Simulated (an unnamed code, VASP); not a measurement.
One calculation of HfS2, two programs

```
S Hf
1.0
     3.61833    0.00000    0.00000
    -1.80917    3.13357    0.00000
     0.00000    0.00000   31.82442
S Hf
2 1
Direct
  0.66667 0.33333 0.45427
  0.33333 0.66667 0.54573
  0.00000 0.00000 0.50000
```

Alike in both runs: functional PBE; dispersion D3(BJ); k mesh 9 × 9 × 1; occupations gaussian, width 0.02 eV; no spin polarisation.

The unnamed code relaxed the structure, and its values are those at the end. VASP's run is a single point on that final structure, the one shown.

```csv
,VASP,unnamed code
version,VASP 6.6.1,unnamed code
potentials or method,"VASP PAW PBE potentials, release 64 (S, Hf_pv)","scalar-relativistic, plane waves, PAW"
plane-wave cutoff (eV),520,420
valence electrons in the cell,22,38
```

VASP gave:

- gap on the k mesh at the Fermi level (eV): 1.25
- least direct gap on the mesh (eV): 2.08
- rms of the force components (eV/Å): 0.031

Q: Which values does the unnamed code return?

A: gap on the k mesh at the Fermi level (eV): 1.23; least direct gap on the mesh (eV): 2.06; rms of the force components (eV/Å): 0.000.

The two sets of potentials don't hold the same shells in valence.

Caveats: spin-orbit coupling is left out, which moves the levels of the heavy elements. PBE gaps usually lie below the measured ones, often by a third to a half.
